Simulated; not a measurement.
**Turning moments in MnPt₃**

The cell (8 atoms) is MnPt₃ as an experimental structure (space group Pm-3m, primitive cell doubled). Source: COD entry 1523341; the sample's temperature and pressure aren't taken into account, and it need not be the stable phase.

```yaml
crystal:
  lattice:
    - [3.90000, 0.00000, 0.00000]
    - [0.00000, 3.90000, 0.00000]
    - [0.00000, 0.00000, 7.80000]
  atoms:
    - { symbol: Mn, position: [0.00000, 0.00000, 0.00000] }
    - { symbol: Mn, position: [0.00000, 0.00000, 0.50000] }
    - { symbol: Pt, position: [0.00000, 0.50000, 0.25000] }
    - { symbol: Pt, position: [0.00000, 0.50000, 0.75000] }
    - { symbol: Pt, position: [0.50000, 0.00000, 0.25000] }
    - { symbol: Pt, position: [0.50000, 0.00000, 0.75000] }
    - { symbol: Pt, position: [0.50000, 0.50000, 0.00000] }
    - { symbol: Pt, position: [0.50000, 0.50000, 0.50000] }
```

Site labels below count the atoms in this order, from 1.

Method: development build ahead of 0.2.0, DFT, PBE, PAW, plane waves, scalar-relativistic.

- Plane-wave cutoff: 420 eV
- k-point mesh: 4×4×2 (Γ-centred)
- Occupations: Gaussian smearing, 0.1 eV
- Valence electrons: 138

The total moment includes the space between the atomic spheres.

The mesh is too coarse to rank close states of a metal with certainty: differences of some tens of meV/atom may change, at times in sign.

Spins are non-collinear (multicollinear form of the functional); moments are vectors (x, y, z) in μB. Without spin–orbit coupling a common rotation of all moments costs nothing, so only their relative directions matter.

With 8 runs in all, an end need not be the lowest state of the cell.

The run was started with:
```sh
dft run input.yaml --threads 4 --pin off --max-ram 9216MiB --backend cpu --events-out ev --progress --plain --runs-dir out
```

Machine: 4 threads of Arm Neoverse V1, on a shared host.

A converged run took 27 to 260 s.

Starts tried: parallel moments along z; opposed moments +- along z; two moments 120 degrees apart; moments in random directions; moments +- canted by 20 degrees; parallel moments fanned out by 50 degrees; moments in random directions, preconditioner LDOS.

Task: Which state comes out lowest, and is it collinear?

Result: Collinear: Mn1 (-0.53, 0.97, 3.63), Mn2 (0.53, -0.97, -3.63), Pt7 (-0.01, 0.02, 0.07), Pt8 (0.01, -0.02, -0.07) μB (collinear, opposed), no gap. It was reached from: moments in random directions; opposed moments +- along z; moments in random directions, preconditioner LDOS; parallel moments fanned out by 50 degrees; two moments 120 degrees apart; moments +- canted by 20 degrees.

Task: And the run that starts with all moments parallel?

Result: 12.6 meV/atom above the lowest: Mn1 (0.00, 0.00, 3.74), Mn2 (0.00, 0.00, 3.74), Pt3 (0.00, 0.00, 0.23), Pt4 (0.00, 0.00, 0.23), Pt5 (0.00, 0.00, 0.23), Pt6 (0.00, 0.00, 0.23), Pt7 (0.00, 0.00, 0.23), Pt8 (0.00, 0.00, 0.23) μB (all parallel), no gap.
